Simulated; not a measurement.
**Be₂B: from λ and ω_log to T_c (computed with an electronic-structure code)**

Space group Fm-3m (No. 225), 3 atoms in the cell of the first input below: a = 3.231 Å, b = 3.231 Å, c = 3.231 Å, α = 60.00°, β = 60.00°, γ = 60.00°.

The structure is a measured one, not always of the ambient phase, relaxed without spin–orbit coupling to zero pressure (pressure 0.0 GPa with this functional, without spin–orbit coupling). Functional: PBE.

Input:

```yaml
crystal:
  lattice:
    - [0.0, 2.2846998666, 2.2846998666]
    - [2.2846998666, 0.0, 2.2846998666]
    - [2.2846998666, 2.2846998666, 0.0]
  atoms:
    - { symbol: Be, position: [0.25, 0.25, 0.25] }
    - { symbol: Be, position: [0.75, 0.75, 0.75] }
    - { symbol: B, position: [0.0, 0.0, 0.0] }
basis:
  ecutwfc: 420
  ecutrho_ratio: 4
kpoints:
  mp_grid: { grid: [12, 12, 12] }
hamiltonian:
  xc: pbe
scf:
  occupations: { method: methfessel_paxton, width: 0.2 }
output: {}
phonons:
  supercell: [2, 2, 2]
  qpath:
    path:
      - [[0.0, 0.0, 0.0], [0.5, 0.0, 0.5], [0.625, 0.25, 0.625]]
      - [[0.375, 0.375, 0.75], [0.0, 0.0, 0.0], [0.5, 0.5, 0.5], [0.5, 0.25, 0.75], [0.5, 0.0, 0.5]]
    npoints: 6
  electrical_resistivity: { mesh: [24, 24, 24], temperatures: [50, 100, 200, 300, 500] }
  superconductivity: { mesh: [24, 24, 24], eliashberg_equations: false }
```

```bash
dft run input.yaml --threads 8 --pin off --max-ram 15360MiB --backend cpu --events-out ev --progress --plain --runs-dir out
```

Time: 43 s on 8 threads of Arm Neoverse V2 (shared host), peak memory 1.5 GiB.

On the finest mesh λ = 0.5488, ω_log = 55.549 meV, N(E_F) = 0.379 states per eV, spin and cell. λ by mesh: 24×24×24 0.549, 12×12×12 0.560, 6×6×6 0.494.

What T_c does McMillan's formula in the Allen–Dynes form give for μ* = 0.10?

T_c = (ω_log/1.2) exp[−1.04(1+λ)/(λ − μ*(1+0.62λ))] = (644.62 K/1.2) × exp(−1.6108/0.4148) = 11.06 K (the run, unrounded: 11.05 K). λ still moved by 2 % between the two finest meshes, so T_c isn't settled to the digits shown. By mesh, finest first, the same formula gives 11.05, 11.90, 7.81 K.

```json
{"μ*": "0.08", "McMillan (K)": "13.99", "Allen–Dynes with strong-coupling factors (K)": "14.37"}
{"μ*": "0.10", "McMillan (K)": "11.05", "Allen–Dynes with strong-coupling factors (K)": "11.33"}
{"μ*": "0.12", "McMillan (K)": "8.45", "Allen–Dynes with strong-coupling factors (K)": "8.64"}
{"μ*": "0.13", "McMillan (K)": "7.28", "Allen–Dynes with strong-coupling factors (K)": "7.44"}
{"μ*": "0.14", "McMillan (K)": "6.21", "Allen–Dynes with strong-coupling factors (K)": "6.34"}
{"μ*": "0.16", "McMillan (K)": "4.34", "Allen–Dynes with strong-coupling factors (K)": "4.43"}
{"μ*": "0.20", "McMillan (K)": "1.73", "Allen–Dynes with strong-coupling factors (K)": "1.76"}
```

Caveats: small supercell, couplings not converged in it; with so small a supercell and a typed μ*, T_c can miss a measured one by a factor of two or more; λ is not converged in the mesh, and T_c depends on it steeply.

The numbers describe a phonon superconductor of intermediate coupling, whose calculated T_c owes much to a high phonon energy scale, with ω_log at 55.549 meV. Light Be and B atoms raise the frequencies, but at fixed force constants their mass drops out of λ, so lightness helps the prefactor rather than the pairing strength.

The metallic character follows from electron count: Be₂B has one valence electron fewer per formula unit than the isostructural octet semiconductor Be₂C. The Fermi level therefore probably lies in bonding states with much B 2p character, which stretching of the Be–B bonds could modulate effectively.

T_c falls from 13.99 to 1.73 K across the listed μ* values because Coulomb repulsion cancels a growing share of a modest attraction, and the remainder sits in the exponent's denominator. The strong-coupling factors change little at any μ*, as expected for this λ. The totals support phonon-mediated pairing as a possibility, but don't identify which modes or Fermi-surface sheets carry it.
